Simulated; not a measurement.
Clean, relaxed (111) surface of GaAs, space group F-43m (No. 216) (top face towards +c; held atoms: 1, 2, 3, 4, 5, 6, 7, 8):

```xyz
16
Lattice="8.1252 0.0000 0.0000 -4.0626 7.0366 0.0000 0.0000 0.0000 20.1464" Properties=species:S:1:pos:R:3 pbc="T T T"
As    4.0626    0.0000    8.0000
As    2.0313    3.5183    8.0000
As    0.0000    0.0000    8.0000
As   -2.0313    3.5183    8.0000
Ga   -2.0313    5.8639    8.8293
Ga    0.0000    2.3455    8.8293
Ga    2.0313    5.8639    8.8293
Ga    4.0626    2.3455    8.8293
As    2.0313    5.8639   11.5835
As    4.0626    2.3455   11.5835
As   -2.0313    5.8639   11.5835
As    0.0000    2.3455   11.5835
Ga    0.0000    4.6911   12.0901
Ga    2.0313    1.1728   12.0901
Ga    4.0626    4.6911   12.0901
Ga    6.0939    1.1728   12.0901
```

These are results of DFT PBE, scalar-relativistic, plane waves, PAW, not measurements. Settings: cutoff 420 eV, Γ-centred mesh 2×2×1 on the computed 21-atom cell, Gaussian smearing of 0.05 eV; no spin polarisation. The cell repeats along c with a dipole correction in the vacuum.

TiCl4 is put on the top face, one molecule per 57.2 Å², and relaxed from 2 starts; the cell is lengthened along c to keep the vacuum. E_ads is per molecule, from the clean relaxed slab and the free relaxed molecule; negative means bound; no zero-point or thermal terms, forces under 0.04 eV/Å, and the free molecule is spin-polarised where open-shell. Heights count from the highest slab atom. Δp counts per cell along +c.

```
                                               start E_ads (eV) molecule lowest atom's height (Å) shortest contact  Δφ top (eV)  Δp (e·Å)
random tilt, lowest atom Cl over a hollow As-Ga site       -0.48     whole                      2.69      Cl–Ga 2.70 Å        +1.06    -0.312
    upright, lowest atom Cl over a hollow As-Ga site       -0.38     whole                      2.62      Cl–Ga 2.62 Å        +1.12    -0.340
```

Each end is the local minimum that its start leads to. This functional has no dispersion correction, so weak binding is underestimated.

Spin polarisation was left out, and a magnetic state may lie lower.

Wall times, where recorded: PBE single point (3 runs, 5 to 21 atoms), 2.8 to 23 s each on 4 threads; PBE cell relaxation (2 atoms), 33 s on one thread; PBE relaxation (4 runs, 5 to 21 atoms), 43 s to 7.4 min each on 1 to 4 threads. They ran on Arm Neoverse V2 or Intel Xeon Platinum 8488C (Sapphire Rapids), where recorded. Launch command of the longest: `dft run input.yaml --threads 4 --pin off --max-ram 10240MiB --backend cpu --events-out ev --progress --plain --runs-dir out`. The times give a sense of scale, and aren't a controlled comparison. Some hosts were shared, so the times are rough. The program was a development build.
